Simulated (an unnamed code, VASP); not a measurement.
**CuO (Tenorite): VASP beside the unnamed code**

Contents of INCAR:

```
SYSTEM = CuO
ALGO     = Normal         ! electronic algorithm
EDIFF    = 1E-7           ! SCF threshold, eV
ENCUT    = 520            ! plane-wave cutoff, eV
GGA      = PS             ! functional
ISIF     = 2              ! what is computed and relaxed
ISMEAR   = -1             ! smearing method
LASPH    = .TRUE.         ! aspherical terms in the spheres
LCHARG   = .TRUE.         ! write CHGCAR
LELF     = .TRUE.         ! ELF
LREAL    = .FALSE.        ! projectors in reciprocal space
LVHAR    = .TRUE.       
LWAVE    = .FALSE.        ! write WAVECAR
NBANDS   = 25             ! bands
NELM     = 100            ! most SCF steps
PREC     = Accurate       ! precision mode
SIGMA    = 0.05           ! smearing width, eV
```

KPOINTS

```
k-points
0
G
  10 10 5
  0 0 0
```

The input POSCAR:

```
CuO
1.0
    2.3446500000     -1.7134000000      0.0000000000
    2.3446500000      1.7134000000      0.0000000000
   -0.8605543552      0.0000000000      5.0594363927
Cu O
2 2
Direct
    0.5057020000     -0.0099960000      0.4952360000
    0.0115430000      0.5010150000     -0.0027230000
    0.4001180000      0.5775250000      0.7609880000
    0.5763470000      0.4140770000      0.2581400000
```

input.yaml

```yaml
crystal:
  lattice:
    - [2.34465, -1.7134, 0.0]
    - [2.34465, 1.7134, 0.0]
    - [-0.8605543552, 0.0, 5.0594363927]
  atoms:
    - { symbol: Cu, position: [0.505702, -0.009996, 0.495236] }
    - { symbol: Cu, position: [0.011543, 0.501015, -0.002723] }
    - { symbol: O, position: [0.400118, 0.577525, 0.760988] }
    - { symbol: O, position: [0.576347, 0.414077, 0.25814] }
hamiltonian:
  xc: pbesol
  pseudopotentials: { kind: paw }
kpoints:
  mp_grid: { grid: [10, 10, 5] }
scf:
  occupations: { method: fermi_dirac, width: 0.05 }
output:
  forces: true
  stress: true
  eigenvalues: true
```

Change from the starting cell: atoms moved at random, drawn with an rms of 0.05 Å.

Alike in both runs: task single point; functional PBEsol; k mesh 10 × 10 × 5; occupations fermi-dirac, width 0.05 eV; no spin polarisation.

```csv
,VASP,unnamed code
version,VASP 6.6.1,unnamed code
potentials or method,"VASP PAW PBE potentials, release 64 (Cu, O)",unnamed-code PAW
plane-wave cutoff (eV),520,420
valence electrons in the cell,34,50
```

The unnamed code gave:

| Quantity | Value |
| --- | --- |
| gap on the k mesh at the Fermi level (eV) | none |
| pressure (GPa) | -1.9 |
| largest component of the traceless stress (GPa) | 2.04 |
| rms of the force components (eV/Å) | 0.687 |

Q: Estimate VASP's values.

A: gap on the k mesh at the Fermi level (eV): none; pressure (GPa): -1.2; largest component of the traceless stress (GPa): 2.17; rms of the force components (eV/Å): 0.707.

Atom by atom the forces differ by 0.029 eV/Å (rms over components). A gap of «none» marks a metal or a gap that the smearing closes. The two sets of potentials don't hold the same shells in valence.

Caveats: the run has no spin polarisation; semilocal functionals often make such compounds metallic where correlation or magnetic order opens a gap, which also shifts bond lengths; the PAW data sets were made with another functional, which shifts forces and pressure a little (VASP); the pressure holds a Pulay correction of +0.7 GPa for the finite cutoff (unnamed code); the PAW data sets come from PBE, with cores solved anew for the run's functional, which leaves a small shift of forces and pressure (unnamed code).

Cost of the runs:

|  | VASP | unnamed code |
| --- | --- | --- |
| wall time | not given | 15 s |
| run on | 1 core | 1 thread |
| processor | Intel Xeon 6975P-C (Granite Rapids) | Intel Xeon at 2.3 GHz |
| launch command | `mpirun -np 1 vasp_std > vasp.out` | `dft run input.yaml --threads 1 --pin off --max-ram 3584MiB --backend cpu --events-out ev --progress --plain --runs-dir out` |

Each run was timed once on a shared host, so it is rough. A run may also have computed things that aren't shown. The unnamed code was a development build. These times show the scale of the cost.
